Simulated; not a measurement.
Set up this calculation, as the native input.

```
Task                  : relaxation of cell and atoms
Functional            : PBEsol
Potentials or basis   : built-in PAW
Cutoff                : 420 eV (not typed: the program's choice for these potentials)
k mesh                : 8 × 8 × 8
Occupations           : fermi-dirac, width 0.05 eV
Spin                  : no spin polarisation
Target pressure       : 20 GPa
Target pressure (GPa) : 20
```

The system is Ge.

```
CELL_PARAMETERS angstrom
0.00000 2.82891 2.82891
2.82891 0.00000 2.82891
2.82891 2.82891 0.00000
ATOMIC_POSITIONS crystal
Ge 0.75000 0.75000 0.75000
Ge 0.50000 0.50000 0.50000
```

One way to write it, as run:

input.yaml

```yaml
crystal:
  lattice:
    - [0.0, 2.82891, 2.82891]
    - [2.82891, 0.0, 2.82891]
    - [2.82891, 2.82891, 0.0]
  atoms:
    - { symbol: Ge, position: [0.75, 0.75, 0.75] }
    - { symbol: Ge, position: [0.5, 0.5, 0.5] }
hamiltonian:
  xc: pbesol
  pseudopotentials: { kind: paw }
kpoints:
  mp_grid: { grid: [8, 8, 8] }
scf:
  occupations: { method: fermi_dirac, width: 0.05 }
output:
  forces: true
  stress: true
  eigenvalues: true
relax:
  f_tol: 0.01
  max_steps: 40
  cell: { stress_tol: 0.05, p_target: 20.0 }
```

Potentials or basis: built-in PAW.

Command:

```sh
$ dft run input.yaml --threads 2 --pin off --max-ram 5632MiB --backend cpu --events-out ev --progress --plain --runs-dir out
```

Results of the run:

* Relaxed volume: 18.90 Å³/atom
* Relaxed cell: a = 3.767 Å, b = 3.767 Å, c = 3.767 Å, α = 60.00°, β = 60.00°, γ = 60.00°
* Space group after relaxing (to 0.05 Å): Fd-3m (No. 227)
* Energy change on relaxing (the enthalpy is what falls): +204.8 meV/atom
* Ionic steps: 6
* Pressure after relaxing: 20.0 GPa
* Band gap on the k mesh: 0.20 eV, indirect (least direct gap 1.72 eV)

Caveat: the volume moved by over 15 %; the plane-wave basis is chosen anew once the cell has moved, so the energies of steps on either side of that aren't comparable; the PAW data sets come from PBE, with cores solved anew for the run's functional, which leaves a small shift of forces and pressure.

It took 4.5 s on 2 threads of Arm Neoverse V2, on a shared host, peak memory 0.31 GiB.
